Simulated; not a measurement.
**SnAu: how the k-point mesh moves the results**

Computed with DFT PBE, scalar-relativistic, plane waves, PAW.

```yaml
crystal:
  lattice:
    - [4.31400, 0.00000, 0.00000]
    - [-2.15700, 3.73603, 0.00000]
    - [0.00000, 0.00000, 5.51200]
  atoms:
    - { symbol: Sn, position: [0.33333, 0.66667, 0.25000] }
    - { symbol: Sn, position: [0.66667, 0.33333, 0.75000] }
    - { symbol: Au, position: [0.00000, 0.00000, 0.00000] }
    - { symbol: Au, position: [0.00000, 0.00000, 0.50000] }
```

The plane-wave cutoff is 420 eV. The occupation rule is Gaussian smearing, 0.1 eV. The spin treatment is unpolarised.

The atoms stay fixed while the k-point mesh is varied. ΔE is the energy extrapolated to zero smearing, less that of the reference run (18×18×12). The cell isn't necessarily relaxed at this level. The meshes are Γ-centred. Spin–orbit coupling is left out. Pressure is positive in compression.

Times are rough; the reference took 24 s on 1 thread of Intel(R) Xeon(R) 6975P-C (Granite Rapids), with other jobs on the host, peak memory 0.85 GiB.

Q: One run gave ΔE = 2442 meV/atom and P = 20.25 GPa. Which k-point mesh did it use, of 1×1×1, 3×3×1, 3×3×2, 6×6×4, 6×6×6, 12×12×6, 12×12×8, 12×12×10?

A: 1×1×1. All runs:

```
    mesh  ΔE (meV/atom) P (GPa) irreducible points wall time (s)
   1×1×1           2442    20.25                   1           0.54
   3×3×1            512     5.29                   3           0.74
   3×3×2           57.6     7.35                   6           0.93
   6×6×4           2.94     6.53                  21            2.1
   6×6×6           3.33     6.85                  28            2.9
 12×12×6           0.62     6.39                  76            6.8
 12×12×8          -0.13     6.63                  95             11
12×12×10           0.30     6.60                 114            9.4
18×18×12           0.00     6.62                 259             24
```